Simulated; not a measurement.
MoRh: what symmetry allows forces and stress to be

```yaml
crystal:
  lattice:
    - [4.52914, 0.00000, 0.00000]
    - [0.00000, 2.71738, 0.00088]
    - [0.00000, 0.00154, 4.91669]
  atoms:
    - { symbol: Mo, position: [0.75000, 0.98618, 0.16818] }
    - { symbol: Mo, position: [0.25000, 0.01238, 0.83229] }
    - { symbol: Rh, position: [0.75000, 0.47492, 0.66754] }
    - { symbol: Rh, position: [0.25000, 0.52652, 0.33199] }
```

All numbers below come from DFT PBE, scalar-relativistic, plane waves, PAW.

Cutoff 420 eV; k points 8×14×8 on the computed 4-atom cell (Γ-centred); Gaussian smearing, width 0.10 eV; no spin polarisation.

This distorted cell has space group Pm, with 2 operations.

Without a calculation: in which directions can each atom feel a force?

A force must be left unchanged by every operation that keeps its atom in place, so it lies in the space that those operations leave fixed. Atoms that the group maps onto each other feel forces of one size.
| atom | site symmetry | operations at the site | equivalent to atom | allowed force (Cartesian) |
| --- | --- | --- | --- | --- |
| Mo1 | m | 2 | 1 | in the plane normal to (1.00, 0.00, 0.00) |
| Mo2 | m | 2 | 2 | in the plane normal to (1.00, 0.00, 0.00) |
| Rh3 | m | 2 | 3 | in the plane normal to (1.00, 0.00, 0.00) |
| Rh4 | m | 2 | 4 | in the plane normal to (1.00, 0.00, 0.00) |

That leaves 8 independent force components of 12, tied by 2 conditions that the forces sum to zero, so 6 remain. A relaxation in this cell that keeps the symmetry moves the atoms in these directions alone.

And the stress tensor?

It must be invariant under the point group, which leaves 4 independent components: xz, xy vanish.

Do the computed values obey this?

Yes. Forces (eV/Å):
```
Mo1  0.000  0.223  0.052
Mo2  0.000 -0.186 -0.088
Rh3  0.000  0.429  0.331
Rh4  0.000 -0.466 -0.295
```

Stress (GPa, compression positive, xx yy zz yz xz xy): -10.72 0.59 -8.79 -1.89 0.00 0.00. The program imposes the same operations on density, forces and stress, so this confirms the analysis and is no independent test of the calculation.

Time and hardware: the PBE single point behind this (4 atoms in its input) took 39 s (wall time) on one thread (processor not recorded). The program was a development build.
